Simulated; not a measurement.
# VPbClO3 — field gradients at the nuclei

The cell is a computed structure from the Materials Project (it need not be an observed phase).

Space group Pnma (No. 62); a = 10.5704, b = 5.3593, c = 7.3125 Å.

```
site  Wyckoff  site symmetry       x       y       z
   V       4c            .m.  0.5280  0.7500  0.9330
  Pb       4c            .m.  0.6576  0.7500  0.3894
  Cl       4c            .m.  0.6052  0.2500  0.5505
 O13       8d              1  0.9150  0.0080  0.6128
 O14       4c            .m.  0.3651  0.2500  0.2303
```

One atom of each set is listed.

All values are calculated (DFT, PBE, plane waves and PAW, scalar-relativistic, 420 eV cutoff, Γ-centred 2×4×3 k-points, Fermi–Dirac smearing 0.02 eV), not measured.

V_zz is the principal component of the electric field gradient with the largest magnitude, η = (V_xx − V_yy)/V_zz and C_Q = eQV_zz/h.

V-51: I = 7/2, Q = -52.00 mb; Cl-37: I = 3/2, Q = -63.93 mb; ¹⁷O: I = 5/2, Q = -25.58 mb. Q values from Pyykkö, Mol. Phys. 116, 1328 (2018).

Question: Give the quadrupolar parameters of the distinct sites.

Answer: 

| site | atoms | first shell | V_zz (10²¹ V/m²) | η | C_Q (MHz) |
| --- | --- | --- | --- | --- | --- |
| V | 4 | 5 O at 1.64–1.94 Å | 1.60 | 0.41 | -2.01 |
| Pb | 4 | 3 O at 2.52–2.79 Å, 4 Cl at 2.81–3.52 Å; also 2 O at 3.46 Å | -6.86 | 0.47 | – |
| Cl | 4 | 3 Pb at 2.81–2.98 Å | -5.39 | 0.62 | 8.33 |
| O13 | 8 | 2 V at 1.86–1.94 Å, angle 100°; also 1 Pb at 2.52 Å | -4.31 | 0.12 | 2.66 |
| O14 | 4 | 1 V at 1.64 Å; also 1 Pb at 2.79 Å | 0.76 | 0.18 | -0.470 |

Pb has no stable isotope with a ground-state quadrupole moment in the table, so no C_Q is given.

The largest force is 1.1 eV/Å, so the atoms aren't at the calculated equilibrium and relaxing them would move these values. Spin–orbit coupling is left out, which by the program's warning shifts gradients at and beside heavy atoms such as Pb by some per cent, and by up to a factor of two.

The run behind this (24 atoms in its input) needed 45 s of wall time on one thread of Intel Xeon Platinum 8488C (Sapphire Rapids), with a peak memory of 1.1 GiB. Command: `dft run input.yaml --threads 1 --pin off --max-ram 2560MiB --backend cpu --events-out ev --progress --plain --runs-dir out`. The host was shared with other jobs. The program was a development build.
